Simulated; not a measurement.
# NiTe: the cost of one run

Method: DFT LDA+U (U = 4 eV, J = 0.9 eV on Ni d), plane waves, PAW.

## Step 1: The structure to begin with

Symmetry: P6_3/mmc, No. 194, hexagonal system. Conventional cell: a = 3.957 Å, b = 3.957 Å, c = 5.354 Å, α = 90.00°, β = 90.00°, γ = 120.00°. Ni (site symmetry -3m) is surrounded by 6 Te at 2.65 Å and 2 Ni at 2.68 Å. Around Te (site symmetry -6m2) lie 6 Ni at 2.65 Å.

Structure file:

```
Ni Te
1.0
     3.95700    0.00000    0.00000
    -1.97850    3.42686    0.00000
     0.00000    0.00000    5.35400
Ni Te
2 2
Cartesian
  0.0000 0.0000 0.0000
  0.0000 0.0000 2.6770
  0.0000 2.2846 1.3385
  1.9785 1.1423 4.0155
```

Magnetic order typed: ferromagnetic.

## Step 2: From atoms, symmetry kept, no search

input.yaml

```yaml
crystal:
  lattice:
    - [3.95699875, 0.0, 0.0]
    - [-1.97849938, 3.42686144, 0.0]
    - [0.0, 0.0, 5.35399979]
  atoms:
    - { symbol: Ni, position: [0.0, 0.0, 0.0], spin: 2.0 }
    - { symbol: Ni, position: [0.0, 0.0, 0.5], spin: 2.0 }
    - { symbol: Te, position: [0.3333333333, 0.6666666667, 0.25] }
    - { symbol: Te, position: [0.6666666667, 0.3333333333, 0.75] }
basis:
  ecutwfc: 420
  ecutrho_ratio: 4
kpoints:
  mp_grid: { grid: [6, 6, 4] }
hamiltonian:
  xc: lda
  hubbard:
    sites:
      - { site: 0, l: d, u: 4.0, j: 0.9 }
      - { site: 1, l: d, u: 4.0, j: 0.9 }
scf:
  occupations: { method: gaussian, width: 0.05 }
  lower_state_search: "off"
  max_iter: 150
output:
  forces: true
  stress: true
  eigenvalues: true
  populations: true
  hubbard: { sites: [{ site: 0, l: d }, { site: 1, l: d }] }
magnetization:
  spin_polarized: true
```

Started as:

```console
$ dft run input.yaml --threads 2 --pin off --max-ram 3072MiB --backend cpu --events-out ev --progress --plain --runs-dir out
```

**Question.** How long does this run take on 2 threads of Intel Xeon 6975P-C (Granite Rapids), shared host, and how much memory does it need?

About 5.2 s, with a peak of 0.51 GiB.
